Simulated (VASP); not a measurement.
Runs of VASP 6.6.1 on Ba2MgWO6. Symmetry: Fm-3m, No. 225, cubic system. The conventional cell has a = 8.236 Å, b = 8.236 Å, c = 8.236 Å, α = 90.00°, β = 90.00°, γ = 90.00°. Ba (site symmetry -43m) has 12 O at 2.91 Å as nearest neighbours. Mg (site symmetry m-3m) has 6 O at 2.15 Å as nearest neighbours. W (site symmetry m-3m) has 6 O at 1.97 Å as nearest neighbours. O (site symmetry 4mm) has 1 W at 1.97 Å and 1 Mg at 2.15 Å as nearest neighbours. The cell comes from a database or a generator and needn't be the stable form of this composition.

| task | cell | k mesh | cutoff (eV) | smearing | gap on the mesh (eV) | pressure (GPa) | relaxed volume (Å³/atom) | largest force (eV/Å) |
| --- | --- | --- | --- | --- | --- | --- | --- | --- |
| relaxation of cell and atoms | relaxed | 4 × 4 × 4 | 600 | gaussian 0.1 eV | (b) | -0.1 | 13.80 | 0.03 |
| relaxation of cell and atoms | relaxed | 6 × 6 × 6 | 600 | gaussian 0.02 eV | (d) | 0.0 | 13.77 | 0.01 |
| single point | Fm-3m, 13.67 Å³/atom | 4 × 4 × 4 | 520 | gaussian 0.1 eV | 2.87 | 1.5 | - | (a) |
| single point | Fm-3m, 13.66 Å³/atom | 6 × 6 × 6 | 520 | gaussian 0.02 eV | 2.87 | 1.7 | - | 0.18 |
| single point | Fm-3m, 13.97 Å³/atom | 4 × 4 × 4 | 520 | gaussian 0.1 eV | (c) | -2.4 | - | 0.33 |

Alike in all rows: level PBE; potentials or basis VASP PAW PBE potentials, release 64 (Ba_sv, Mg, W_sv, O); no spin polarisation.

Estimate the missing entries.

(a) 0.16; (b) 2.84; (c) 2.75; (d) 2.83.

Caveats: spin-orbit coupling is left out, which moves the levels of the heavy elements.

A k mesh can miss the band edges, and the runs leave out spin-orbit coupling on Ba, W.

Wall-clock times with 10 atoms in the input: PBE single point (3 runs), 81 s to 2.8 min each; PBE cell relaxation (2 runs), 5 to 11 min each. They ran on one MPI rank of Intel Xeon Platinum 8488C (Sapphire Rapids). Launch command: `mpirun -np 1 vasp_std > vasp.out`. This isn't a like-for-like benchmark. The hosts were shared, so the times are rough.
